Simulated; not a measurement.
## Zone-centre phonons of ScB2: input and output

All numbers below come from DFT PBEsol, scalar-relativistic, plane waves, PAW.

Launched with:
```bash
dft run input.yaml --threads 1 --pin off --max-ram 3072MiB --backend cpu --events-out ev --progress --plain --runs-dir out
```

Input (bare energies are in eV):
```yaml
crystal:
  lattice:
    - [3.1251321304, 0.0, 0.0]
    - [-1.5625660652, 2.7064438151, 0.0]
    - [0.0, 0.0, 3.4881916007]
  atoms:
    - { symbol: Sc, position: [0.0, 0.0, 0.0] }
    - { symbol: B, position: [0.3333333333, 0.6666666667, 0.5] }
    - { symbol: B, position: [0.6666666667, 0.3333333333, 0.5] }
basis:
  ecutwfc: 420
kpoints:
  mp_grid: { grid: [18, 18, 12] }
hamiltonian:
  xc: pbesol
scf:
  occupations: { method: fermi_dirac, width: 0.15 }
output:
  eigenvalues: true
phonons:
  method: dfpt
  eigenvectors: true
```

Results section of the output:
```
--- Phonons (Γ-DFPT): 4 representative perturbations + reference, on 637 of 3888 k-points (Σ response iterations 12) ---
  k mesh reduced under 4 symmetry operations, with k and −k counted as one. Each operation leaves every solved displacement unchanged or reverses it
  ASR residual: 1.954e-4 → 0.000e0 eV/Å²; symmetrization residual: 1.180e-6 eV/Å²
  ASR residual per site (eV/Å²): 1.95e-4 8.52e-6 8.52e-6
  Γ frequencies (cm⁻¹): 0.00 0.00 0.00 424.74 424.74 435.40 615.18 777.99 777.99
  non-analytic LO–TO correction: not included (Born effective charges unavailable; polar crystals: no LO–TO splitting at Γ)
```

Time: 88 s on 1 thread of Arm Neoverse V1, with other jobs on the host, peak memory 1.1 GiB.

In a metal, frequencies and elastic constants depend on the k mesh and the smearing, soft modes and shear constants most.